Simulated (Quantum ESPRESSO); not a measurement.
A calculation with Quantum ESPRESSO 7.5 of CsO2 (native input, structure typed inline):

File pw.in:

```
&CONTROL
  calculation = 'scf'
  prefix = 'pwscf'
  outdir = './tmp'
  pseudo_dir = './pseudo'
  tprnfor = .true.
  tstress = .true.
  disk_io = 'nowf'
/
&SYSTEM
  ibrav = 0
  nat = 3
  ntyp = 2
  ecutwfc = 55
  ecutrho = 440
  nbnd = 17
  occupations = 'smearing'
  smearing = 'fd'
  degauss = 0.00367493
/
&ELECTRONS
  conv_thr = 6d-10
  electron_maxstep = 120
  mixing_beta = 0.5
/
ATOMIC_SPECIES
Cs   132.9055 Cs_pbe_v1.uspp.F.UPF
O     15.9990 O.pbe-n-kjpaw_psl.0.1.UPF
CELL_PARAMETERS angstrom
  -2.2385000000    2.2385000000    3.6750000000
   2.2385000000   -2.2385000000    3.6750000000
   2.2385000000    2.2385000000   -3.6750000000
ATOMIC_POSITIONS crystal
Cs     0.0000000000    0.0000000000    0.0000000000
O      0.5811000000    0.5811000000    0.0000000000
O      0.4189000000    0.4189000000    0.0000000000
K_POINTS automatic
8 8 8 0 0 0
```

Potentials or basis: SSSP 1.3 efficiency PBE.

The run is started by

```bash
$ OMP_NUM_THREADS=1 pw.x -in pw.in > pw.out
```

Q: Write the same calculation in another form: ASE script, structure from a POSCAR.

A: As run:

run.py

```python
import numpy as np
from ase.calculators.espresso import Espresso, EspressoProfile
from ase.io import read

atoms = read('POSCAR')

input_data = {
    'control': {'calculation': 'scf', 'prefix': 'pwscf', 'outdir': './tmp', 'tprnfor': True, 'tstress': True, 'disk_io': 'nowf'},
    'system': {'ecutwfc': 55.0, 'ecutrho': 440.0, 'nbnd': 17, 'occupations': 'smearing', 'smearing': 'fd', 'degauss': 0.00367493},
    'electrons': {'conv_thr': 6e-10, 'electron_maxstep': 120, 'mixing_beta': 0.5},
}
pseudopotentials = {'O': 'O.pbe-n-kjpaw_psl.0.1.UPF', 'Cs': 'Cs_pbe_v1.uspp.F.UPF'}
profile = EspressoProfile(command='pw.x', pseudo_dir='pseudo')
dft = Espresso(profile=profile, input_data=input_data, pseudopotentials=pseudopotentials, kpts=(8, 8, 8), koffset=(0, 0, 0))
atoms.calc = dft

print(f'energy {atoms.get_potential_energy():.8f} eV')
print('forces (eV/A)')
print(np.round(atoms.get_forces(), 6))
print('stress (eV/A^3, Voigt)')
print(np.round(atoms.get_stress(), 8))
print(f'Fermi level {dft.get_fermi_level():.4f} eV')
```

The input POSCAR:

```
CsO2
1.0
   -2.2385000000      2.2385000000      3.6750000000
    2.2385000000     -2.2385000000      3.6750000000
    2.2385000000      2.2385000000     -3.6750000000
Cs O
1 2
Direct
    0.0000000000      0.0000000000      0.0000000000
    0.5811000000      0.5811000000      0.0000000000
    0.4189000000      0.4189000000      0.0000000000
```

Potentials or basis: SSSP 1.3 efficiency PBE.

Run with:

```console
$ OMP_NUM_THREADS=1 python run.py
```

Both were run:

|  | native input, structure typed inline | ASE script, structure from a POSCAR |
| --- | --- | --- |
| Pressure | 7.6 GPa | 7.6 GPa |
| Largest force | 9.653 eV/Å | 9.653 eV/Å |
| Band gap on the k mesh | none (metal or under the smearing width) | none (metal or under the smearing width) |

Keys that steer only the numerical path or the files written may differ.

Caveat: an odd number of electrons without spin polarisation forces a metal; a magnetic or distorted state may lie lower.

Time and hardware: of two timed runs behind this (PBE single point; inputs of 3 atoms), the shorter took 66 s of wall time and the longer 69 s, on one thread of Arm Neoverse V2. The hosts were shared with other jobs, which can slow a run.
